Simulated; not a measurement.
## How far is PAW off for MgTe?

```
CELL_PARAMETERS angstrom
4.54000 -0.04540 -0.04540
-2.30932 3.95446 -0.01662
-0.07395 -0.07395 7.39500
ATOMIC_POSITIONS crystal
Mg 0.33333 0.66667 0.00000
Mg 0.66667 0.33333 0.50000
Te 0.33333 0.66667 0.37000
Te 0.66667 0.33333 0.87000
```

Atom numbers follow the list: Mg1, Mg2, Te3, Te4.

The cell is COD entry 1538744, as deposited and not checked against the literature; nothing was relaxed. The listed cell was then made from it by scaling, straining or moving an atom.

No spin–orbit coupling, which matters for the heavy atoms here.

Methods: DFT, PBE, PAW with the program's default frozen-core files, scalar-relativistic; DFT, PBE, all-electron LAPW, scalar-relativistic.

For PAW: a Γ-centred 9×9×5 k mesh, Fermi–Dirac smearing of 0.03 eV, cutoff 420 eV, no spin polarisation. LAPW targets a basis error of 0.5 meV/atom. The runs share mesh, smearing and spin set-up. Plane-wave (PAW) pressures include the program's estimate of the Pulay term.

Stress and pressure are positive in compression.

The change that made this cell: equal xy, yz and zx engineering shear strains of -2 %.

PAW results:

```csv
quantity,PAW
pressure (GPa),1.68
stress xx (GPa),1.30
stress zz (GPa),2.46
stress yz (GPa),0.32
stress xz (GPa),0.33
stress xy (GPa),0.51
"force on Mg1, z (eV/Å)",-0.210
"force on Mg2, z (eV/Å)",-0.216
"force on Te3, z (eV/Å)",0.217
"force on Te4, z (eV/Å)",0.209
band gap (eV),2.493
```

Task: What does full-potential LAPW give for the same quantities?

Result: 
| quantity | LAPW |
| --- | --- |
| pressure (GPa) | 1.69 |
| stress xx (GPa) | 1.31 |
| stress zz (GPa) | 2.46 |
| stress yz (GPa) | 0.32 |
| stress xz (GPa) | 0.33 |
| stress xy (GPa) | 0.51 |
| force on Mg1, z (eV/Å) | -0.210 |
| force on Mg2, z (eV/Å) | -0.216 |
| force on Te3, z (eV/Å) | 0.217 |
| force on Te4, z (eV/Å) | 0.209 |
| band gap (eV) | 2.489 |

Of two timed runs behind this (inputs of 4 atoms), the shorter took 48 s of wall time and the longer 4.4 min, on one thread of Intel Xeon Platinum 8375C (Ice Lake). Launch command: `dft run input.yaml --threads 1 --pin off --max-ram 6144MiB --backend cpu --events-out ev --progress --plain --runs-dir out`. The hosts were shared with other jobs. The program was a development build.
